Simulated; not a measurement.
Ti on a Zr site in ZrSiO4

All numbers are calculated (PBEsol, no spin polarisation, no spin-orbit coupling; PAW set soft_2, 420 eV, k-mesh 2×2×2), not measured.

The relaxed host crystal (Kohn–Sham gap 4.70 eV):

```xyz
12
Lattice="-3.3081 3.3081 2.9885 3.3081 -3.3081 2.9885 3.3081 3.3081 -2.9885" Properties=species:S:1:pos:R:3 pbc="T T T"
Zr    0.0000    0.0000    0.0000
Zr    0.0000    3.3081    1.4942
Si    0.0000    0.0000    2.9885
Si    3.3081    0.0000    1.4942
O     3.3081    2.0883   -1.0820
O     4.5279    0.0000    0.4123
O     2.0883    0.0000    0.4123
O     0.0000    1.2198    1.9065
O     2.0883    3.3081    1.0820
O     3.3081    1.2198    2.5762
O     3.3081   -1.2198    2.5762
O     1.2198    0.0000    4.0704
```

Supercell of 36 atoms, rows of the matrix [[0,-1,-1],[1,0,1],[-2,-1,0]] times the cell vectors; Ti on a Zr site at (0.000, 0.000, 0.000) in fractions of the cell above. Atoms are relaxed at the host's cell. The cell loses 1 of its 6 Zr, so this is a heavily doped crystal.

Problem. How does the lattice relax around the defect, and where do the electrons go?

Solution. Distances from the Ti atom (Å), by shell of the perfect crystal:

| shell | perfect crystal | relaxed, charge 0 |
| --- | --- | --- |
| 4 O | 2.13 | 2.10 |
| 4 O | 2.26 | 2.19 |
| 2 Si | 2.99 | 2.94 |

```tsv
charge	gap of the cell on the mesh (eV)	carriers
0	2.49	none in the bands
```

On this mesh the host's own supercell has a gap of 4.73 eV.

Formation energy of the neutral defect: 2.50 eV, taking atoms from and to the elements' standard states (no corrections for gases), so it belongs to those chemical potentials alone.

Caveats: semilocal functionals make gaps too small, which shifts levels too; small supercell, so energies and levels can be off by tenths of an eV; the atoms kept the symmetry of the start, so a distorted state could lie lower.

Titanium draws both oxygen shells inward, the longer one more, as expected for a smaller ion of the same group and charge. Even so, at 2.10 and 2.19 Å the contacts remain long for Ti–O bonds. The silicate framework probably keeps the oxygens from closing in further, leaving Ti in an oversized site with weakened bonds.

The substitution is isovalent: Ti(IV) replaces Zr(IV), so no carriers are needed for charge balance. The gap nevertheless falls from 4.73 to 2.49 eV, most likely because empty Ti 3d states lie well below the Zr 4d conduction states. Ti would then be a plausible electron trap, though no reduced state was computed to test this.

The positive formation energy partly reflects the exchange of metals, since zirconium binds oxygen more strongly than titanium does. It therefore doesn't measure lattice strain alone. Nor does it settle the site preference, because Ti can also replace Si in zircon and that competing substitution isn't compared here.

Cost: 4 of the runs behind this (inputs of 12 to 36 atoms) needed 3.7 to 20 s of wall time each, on 8 threads of Arm Neoverse V1. Of these: PBEsol single point (36 atoms), 3.7 s; PBEsol cell relaxation (12 atoms), 19 s; PBEsol relaxation (36 atoms), 20 s. Launch command: `dft run input.yaml --threads 8 --pin off --max-ram 16384MiB --backend cpu --events-out ev --progress --plain --runs-dir out`. This isn't a like-for-like benchmark. The machines were shared, so the times are rough. The program was a development build.
